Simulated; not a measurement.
## Al₂O₃ (C2/c), ideal shear of a crystal plane

These are results of an electronic-structure code, DFT LDA, scalar-relativistic, plane waves, PAW, not measurements. The runs took a 420 eV cutoff, a Γ-centred 5×5×3 mesh and Gaussian smearing (0.05 eV). No spin polarisation. Energies are free energies at this smearing, counted from the undisturbed cell; pressure is positive in compression.

The starting cell (relaxed at this level; this form isn't the usual structure):

```
Al O
1.0
    -4.33002    2.84511   -0.03070
    -4.33002   -2.84511   -0.03070
    -4.21046    0.00000    9.17802
Al O
8 12
Direct
  0.92670 0.74338 0.04031
  0.92670 0.74338 0.54031
  0.07330 0.25662 0.95969
  0.07330 0.25662 0.45969
  0.74338 0.92670 0.79031
  0.74338 0.92670 0.29031
  0.25662 0.07330 0.20969
  0.25662 0.07330 0.70969
  0.82324 0.60489 0.92468
  0.82324 0.60489 0.42468
  0.95760 0.04240 0.87500
  0.95760 0.04240 0.37500
  0.39511 0.17676 0.82532
  0.39511 0.17676 0.32532
  0.17676 0.39511 0.07532
  0.17676 0.39511 0.57532
  0.04240 0.95760 0.12500
  0.04240 0.95760 0.62500
  0.60489 0.82324 0.17468
  0.60489 0.82324 0.67468
```

The cut lies on the cell's a–b face, a (0 0 1) plane (indices in the standard cell, whose axes needn't be the Cartesian ones shown) of area 24.64 Å², between layers 0.74 Å apart. Vector c is tilted by f times 1·a − 1·b (length 5.690 Å) with the atoms' Cartesian places fixed: one unrelaxed fault a cell. The traction is dγ/du, the slope of γ against the slip u in Å.

```csv
f,γ (mJ/m²),traction (GPa)
0.0000,0,0.0
0.1000,1276,41.4
0.2000,4082,50.2
0.3000,6292,23.8
0.4000,6833,-1.0
0.5000,6646,-3.8
0.6000,6329,-8.9
0.7000,5511,-21.0
0.8000,3734,-41.4
0.9000,1260,-39.6
```

Question: Read off the first barrier and the stress needed to climb it, and compare with Frenkel's sinusoid.

Answer: The first sampled maximum lies at f = 0.400, a slip of 2.28 Å, with γ ≈ 6833 mJ/m², which stands in for the unstable fault energy γ_us, and the steepest sampled slope before it is 50.2 GPa. A sinusoid γ = γ_us sin²(πu/λ) with its maximum there has λ = 4.55 Å and a largest slope πγ_us/λ = 47.2 GPa (1 mJ/m² per Å = 0.01 GPa). The stand-in is too high: the stress and forces give a traction of 39.9 GPa across the line at this point, so it is no saddle, and slip that bends off the line crosses lower.

Question: Is there a metastable fault on this line?

Answer: Apart from points where γ returns to about zero, no local minimum shows among the samples, so at this sampling the line offers no fault for a dislocation to split on; a fault can still lie off the line.

The cut is rigid; relaxing the faces lowers these energies and usually the stresses.

The gap closes along the scan, which can put kinks into the curve.

Cost: 10 runs of about 5 core-minutes in all, on Oxide Virtual Turin-like Processor (Zen 5) (shared hosts).